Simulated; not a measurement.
**Ga: the effect of functional**

Ga:

```
Ga
1.0
     1.47844   -4.14473    0.00000
     1.47844    4.14473    0.00000
     0.00000    0.00000    3.23217
Ga
2
Direct
  0.13300 0.86700 0.75000
  0.86700 0.13300 0.25000
```

This isn't the form of Ga at room conditions, which is orthorhombic.

The cell isn't the ideal one: volume scaled by 1.06.

Alike in all runs:

```yaml
Program: an electronic-structure code
Task: single point
Potentials_or_basis: all-electron LAPW, scalar-relativistic
Basis_error_allowed: 0.001 eV/atom
k_mesh: 10 × 10 × 8
Occupations: fermi-dirac, width 0.05 eV
Spin: no spin polarisation
```

```tsv
functional	cutoff	pressure (GPa)	largest force (eV/Å)
LDA	246 eV (chosen from the basis error)	-6.2	0.17
PBEsol	245 eV (chosen from the basis error)	-4.6	0.19
r2SCAN	245 eV (chosen from the basis error)	?	?
```

Task: What does the run with functional r2SCAN give?

Result: Pressure -4.3 GPa; largest force 0.23 eV/Å.

Wall times with 2 atoms in the input: LDA single point, 24 s; PBEsol single point, 32 s; r2SCAN single point, 36 s. They ran on one thread of AMD EPYC 7R43 (Zen 3). Each time covers all that its run computed. The hosts were shared, and the program was a development build.
